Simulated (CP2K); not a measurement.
# NbIr under changes of volume

One of the cells (15.684 Å³/atom); the others are scaled copies at fixed shape and fractional positions:

```xyz
2
Lattice="2.8503 0.0000 0.0000 0.0000 2.8503 0.0000 0.0000 0.0000 3.8610" Properties=species:S:1:pos:R:3 pbc="T T T"
Ir    0.0000    0.0000    0.0000
Nb    1.4252    1.4252    1.9305
```

- Program: CP2K 2026.2
- Functional: PBE
- Potentials or basis: POTENTIAL_UZH Ir GTH-PBE-q17, Nb GTH-PBE-q13; TZVP-MOLOPT-PBE-GTH basis
- Density cutoff: 6123 eV
- k mesh: 9 × 9 × 7
- Occupations: fermi-dirac, width 0.05 eV
- Spin: no spin polarisation

| volume (Å³/atom) | energy over the lowest point (meV/atom) | pressure (GPa) |
| --- | --- | --- |
| 14.743 | ? | ? |
| 15.057 | 60.90 | 20.1 |
| 15.371 | 28.40 | 13.3 |
| 15.684 | 8.54 | 7.2 |
| 15.998 | 0.00 | 1.7 |
| 16.312 | 1.65 | -3.2 |
| 16.625 | 12.45 | -7.7 |

Question: What does the run at 14.743 Å³/atom give?

Answer: Energy over the lowest point 107.41 meV/atom; pressure 27.6 GPa.

Worked out: A Birch-Murnaghan fit of order 3 (a polynomial in V^(-2/3)) to the other rows has its minimum at 16.10 Å³/atom with B0 = V·E''(V) = 258 GPa and B' = 4.4 at fixed shape and positions, which overstates the stiffness. It gives 107.47 meV/atom at 14.743 Å³/atom, against the run's 107.41, and -dE/dV = 27.6 GPa, against 27.6.

Energies are extrapolated to zero smearing.

Caveats: the basis of atomic orbitals isn't converged, which shifts pressures, moduli and gaps.

Run times: 7 timed runs behind this (PBE single point; inputs of 2 atoms) needed 71 s to 1.7 min of wall time each (median 75 s), on one thread of Arm Neoverse V2. Launch command: `OMP_NUM_THREADS=1 cp2k.psmp -i nbir_eos.inp -o nbir_eos.out`. The hosts were shared, so the times are rough.
